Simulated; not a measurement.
Notes on Mn5C2

```
Mn C
1.0
     0.00000    4.59074    0.00000
     5.84172   -2.29537    0.00000
     0.68524    0.00000   -5.05550
Mn C
10 4
Direct
  0.19200 0.19800 0.56400
  0.99400 0.80200 0.93600
  0.80800 0.80200 0.43600
  0.00600 0.19800 0.06400
  0.81800 0.44400 0.70000
  0.37400 0.55600 0.80000
  0.18200 0.55600 0.30000
  0.62600 0.44400 0.20000
  0.59100 0.00000 0.75000
  0.40900 0.00000 0.25000
  0.41630 0.22460 0.92570
  0.19170 0.77540 0.57430
  0.58370 0.77540 0.07430
  0.80830 0.22460 0.42570
```

Level: PBE, no spin polarisation; 420 eV; 5×5×4 Γ-centred mesh; fermi-dirac occupations (width 0.1 eV); the program, fixed geometry.

Question: What is the formation energy?

Answer: 0.04 eV an atom against the elements' usual phases (free molecules for gases, crystals otherwise, with no correction for O₂ or N₂), too near zero to call. Relaxing would lower it.

Question: What do density and ELF say about some of the short contacts?

Answer: Mn–C at 1.95 Å: least valence density 0.78 e/Å³ and ELF 0.41 there. Both are smooth PAW fields, read partly inside the augmentation spheres.

Question: Is there a gap?

Answer: It is a metal, with about 19 states/eV a cell as the mean within 0.25 eV of the Fermi level, mostly Mn d (95 %).

Question: Where is the largest force?

Answer: The largest is on Mn5 (and as large on other atoms): 1.11 eV/Å, components (-1.06, -0.21, 0.25). It makes 38° with the line to a nearest neighbour, C14 at 2.07 Å, pointing towards it.

Question: Is the cell too large or too small?

Answer: The pressure is -21.4 GPa (compression positive), so with the atoms held at these fractions the cell would first shrink; the forces are large, so a full relaxation may end otherwise. The principal stresses -24.9, -20.2, -19.0 GPa differ, so its shape would change too.

Origin: a database entry at a rescaled volume. Caveats: no spin polarisation, so a magnetic state may lie lower; the k mesh is coarse if the cell is a metal; atoms or cell far from equilibrium.

Cost: the run behind this (14 atoms in its input) took 3.8 min of wall time on one thread (processor not recorded). The program was a development build.
